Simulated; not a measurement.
NaVS2:

```
V S Na
1.0
     1.79930    1.03883    6.46105
    -1.79930    1.03883    6.46105
     0.00000   -2.07765    6.46105
V S Na
1 2 1
Direct
  0.00000 0.00000 0.00000
  0.73562 0.73562 0.73562
  0.26438 0.26438 0.26438
  0.50000 0.50000 0.50000
```

The cell comes from a database or a generator and needn't be the stable form of this composition.

Alike in all runs: program unnamed; functional PBE; potentials or basis built-in PAW; cutoff 420 eV (not typed: the program's choice for these potentials); k mesh 9 × 9 × 9; occupations fermi-dirac, width 0.05 eV.

The same cell was started in several ways:

```tsv
start	free energy over the lowest (meV/atom)	net moment (μB)	site or absolute moments (μB)	gap
no spin polarisation	92.9	-	-	none (metal or under the smearing width)
collinear spin, random start of up to 0.22 μB	0.0	2.00	V +1.74; S -0.04; Na -0.00	none (metal or under the smearing width)
collinear spin, ferromagnetic start of up to 2 μB	0.0	2.00	V +1.74; S -0.04; Na -0.00	none (metal or under the smearing width)
```

Allowing spin polarisation gains 93 meV/atom. A still lower state may exist.

Cost: 3 timed runs behind this (PBE single point; inputs of 4 atoms) needed 4.2 to 11 s of wall time each, on 2 threads of Intel Xeon Platinum 8259CL (Skylake/Cascade Lake). The hosts were shared, and the program was a development build.
